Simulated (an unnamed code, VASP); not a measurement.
**LiHF2, level by level in two programs**

```xyz
4
Lattice="1.4670 0.8470 4.3667 -1.4670 0.8470 4.3667 0.0000 -1.6939 4.3667" Properties=species:S:1:pos:R:3 pbc="T T T"
F     0.0000    0.0000    7.6858
F     0.0000    0.0000    5.4143
Li    0.0000    0.0000    0.0000
H     0.0000    0.0000    6.5500
```

The cell comes from a database or a generator and needn't be the stable form of this composition.

Single points on this cell with VASP 6.6.1 and the unnamed code. Each row is one pair of runs. Alike in all rows: spin: off; k mesh: 11 × 11 × 11; the unnamed code's potentials, cutoff: unnamed-code PAW, 420 eV.

```csv
level,smearing,"VASP's potentials, cutoff","gap on the k mesh at the Fermi level (eV), VASP","gap on the k mesh at the Fermi level (eV), the unnamed code","least direct gap on the mesh (eV), VASP","least direct gap on the mesh (eV), the unnamed code","rms of the force components (eV/Å), VASP","rms of the force components (eV/Å), the unnamed code"
PBE,"fermi-dirac, width 0.05 eV","VASP PAW PBE potentials, release 64 (F, Li_sv, H), 520 eV",8.44,8.46,8.64,8.66,0.048,0.022
PBE,"gaussian, width 0.05 eV","VASP PAW PBE potentials, release 54 (F, Li_sv, H), 520 eV",8.44,8.46,8.64,8.66,0.048,0.022
PBEsol,"gaussian, width 0.02 eV","VASP PAW PBE potentials, release 64 (F, Li, H), 500 eV",8.27,8.30,8.48,8.50,0.053,0.030
```

Gap on the k mesh at the fermi level (eV): the two programs differ by at most 0.027; least direct gap on the mesh (eV): the two programs differ by at most 0.025; rms of the force components (eV/Å): the two programs differ by at most 0.0265.

Caveats: an odd mesh through Γ misses points on the zone boundary, where band edges often lie (VASP); the PAW data sets were made with another functional, which shifts forces and pressure a little (VASP); odd divisions of the mesh miss points on the zone boundary, where band edges often lie, so the gap on the mesh can be too wide (unnamed code); the PAW data sets come from PBE, with cores solved anew for the run's functional, which leaves a small shift of forces and pressure (unnamed code).

The runs don't all hold the same shells in valence.

Wall times: PBE single point in the unnamed code (2 runs), 1.5 to 2.5 s each on 2 threads; PBEsol single point in the unnamed code, 2.2 s on 2 threads. They ran on various AMD EPYC, Arm Neoverse and Intel Xeon processors. The times give a sense of scale, and aren't a controlled comparison. The hosts were shared, so the times are rough. The unnamed code was a development build.
